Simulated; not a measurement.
# In2S3: do energies and stresses tell the same story?

These are results of DFT PBE, scalar-relativistic, plane waves, PAW, not measurements.

Cutoff 420 eV; k points 6×6×6 on the computed 10-atom cell (Γ-centred); Gaussian smearing, width 0.01 eV; no spin polarisation.

Relaxed cell: R-3c, a = 6.664 Å, b = 6.664 Å, c = 17.888 Å, α = 90.00°, β = 90.00°, γ = 120.00°, 10 atoms in the primitive cell. Whether it is the stable form of this composition wasn't checked.

Energies at zero smearing and pressures from the stress tensor, at volumes with shape and atoms relaxed:
```
V (Å³/atom) E − E(first) (meV/atom) P (GPa)
     20.178                     0.00    12.02
     20.866                   -43.31     8.26
     21.554                   -71.63     5.04
     22.241                   -87.21     2.31
     22.929                   -92.02     0.00
     23.617                   -87.75    -1.94
     24.305                   -75.96    -3.52
     25.222                   -50.55    -5.28
```

Task: Check P = −dE/dV between neighbouring volumes, and get the bulk modulus from the pressures alone.

Result: With 1 eV/Å³ = 160.2 GPa:
```json
{"middle V (Å³/atom)": "20.522", "−ΔE/ΔV (GPa)": "10.087", "mean P (GPa)": "10.140"}
{"middle V (Å³/atom)": "21.210", "−ΔE/ΔV (GPa)": "6.597", "mean P (GPa)": "6.645"}
{"middle V (Å³/atom)": "21.898", "−ΔE/ΔV (GPa)": "3.629", "mean P (GPa)": "3.673"}
{"middle V (Å³/atom)": "22.585", "−ΔE/ΔV (GPa)": "1.121", "mean P (GPa)": "1.156"}
{"middle V (Å³/atom)": "23.273", "−ΔE/ΔV (GPa)": "-0.996", "mean P (GPa)": "-0.969"}
{"middle V (Å³/atom)": "23.961", "−ΔE/ΔV (GPa)": "-2.744", "mean P (GPa)": "-2.732"}
{"middle V (Å³/atom)": "24.764", "−ΔE/ΔV (GPa)": "-4.439", "mean P (GPa)": "-4.404"}
```

The two differ by 0.05 GPa at most. The mean of two end pressures misses the average over a step by about ΔV² P″/12, up to 0.05 GPa here; with that taken off 0.01 GPa remains. Around V = 22.929 Å³/atom, the two neighbours give B = −V ΔP/ΔV = 22.929 × 4.25 / 1.376 = 70.8 GPa, against B0 = 69.7 GPa from the Birch–Murnaghan fit of the energies.

Wall-clock times with 10 atoms in the input, where recorded: PBE cell relaxation, 39 s on 2 threads of Arm Neoverse V2; PBE fixed-volume relaxation (7 runs), 69 to 86 s each on 2 threads of Arm Neoverse V1; PBE single point, 91 s on 2 threads of Arm Neoverse V2. Launch command: `dft run input.yaml --threads 2 --pin off --max-ram 5120MiB --backend cpu --events-out ev --progress --plain --runs-dir out`. This isn't a like-for-like benchmark. The hosts were shared, and the program was a development build.
